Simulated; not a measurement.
Here is a calculation.

The input input.yaml:

```yaml
crystal:
  lattice:
    - [0.0, 2.6555, 2.6555]
    - [2.6555, 0.0, 2.6555]
    - [2.6555, 2.6555, 0.0]
  atoms:
    - { symbol: Ac, position: [0.0, 0.0, 0.0] }
kpoints:
  mp_grid: { grid: [9, 9, 9] }
  band_path:
    path:
      - [0.0, 0.0, 0.0]
      - [0.5, 0.0, 0.5]
      - [0.5, 0.25, 0.75]
      - [0.375, 0.375, 0.75]
      - [0.0, 0.0, 0.0]
      - [0.5, 0.5, 0.5]
      - [0.625, 0.25, 0.625]
      - [0.5, 0.25, 0.75]
    npoints: 12
scf:
  occupations: { method: fermi_dirac, width: 0.05 }
hamiltonian:
  xc: pbesol
  pseudopotentials: { kind: all_electron, lapw: { basis_error: 0.001 } }
output:
  forces: true
  stress: true
  eigenvalues: true
```

Potentials or basis: all-electron LAPW, scalar-relativistic.

Launch:

```sh
$ dft run input.yaml --threads 2 --pin off --max-ram 6144MiB --backend cpu --events-out ev --progress --plain --runs-dir out
```

(1) Estimate the pressure.

(2) Predict the band gap along the path.

Results:

(1) 3.8 GPa.

(2) none (metal or under the smearing width).

Caveat: spin-orbit coupling is left out, which moves the levels of the heavy elements.

Time and hardware: the PBEsol band structure behind this needed 2.6 s of wall time on 2 threads of Arm Neoverse V2, with a peak memory of 0.22 GiB. The host was shared with other jobs. The program was a development build.
